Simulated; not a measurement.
AlBiO3 from a database structure, 10 atoms and 72 valence electrons in a cell of about 111 Å³, was run 9 times, each time on 4 threads of Intel(R) Xeon(R) Processor @ 2.50GHz (Skylake/Cascade Lake), with other jobs on the host.

```
                  run  k mesh  irreducible k  cutoff (eV)  plane waves  bands  SCF iterations  wall time  peak host memory (GiB)
      relaxation, PBE   6×6×6             32          420         2241     46              64       84 s                    0.52
   relaxation, r2SCAN   6×6×6             32          500         2777     46              45          ?                       ?
           bands, PBE   6×6×6             32          420         2151     42               6       17 s                    0.59
 single point, r2SCAN   6×6×6             32          500         2777     42               7       25 s                     0.7
  single point, HSE06   4×4×4             13          420         2151     42              13          ?                       ?
single point, PBE+SOC   6×6×6             32          420         2151     84               8       60 s                     1.4
   relaxation, PBEsol   6×6×6             32          420         2109     46              74          ?                       ?
    Γ phonons, PBEsol   4×4×4             36          420         2109     46              12    3.6 min                     1.2
   single point, PBE0   4×4×4             13          420         2151     42              13          ?                       ?
```

Question: Estimate the missing times and memories.

Answer:
```csv
run,wall time,peak host memory (GiB)
"relaxation, PBEsol",94 s,0.52
"single point, HSE06",6.3 min,2
"relaxation, r2SCAN",2.5 min,0.75
"single point, PBE0",5.4 min,2
```

Only the levels marked +SOC include spin-orbit coupling.
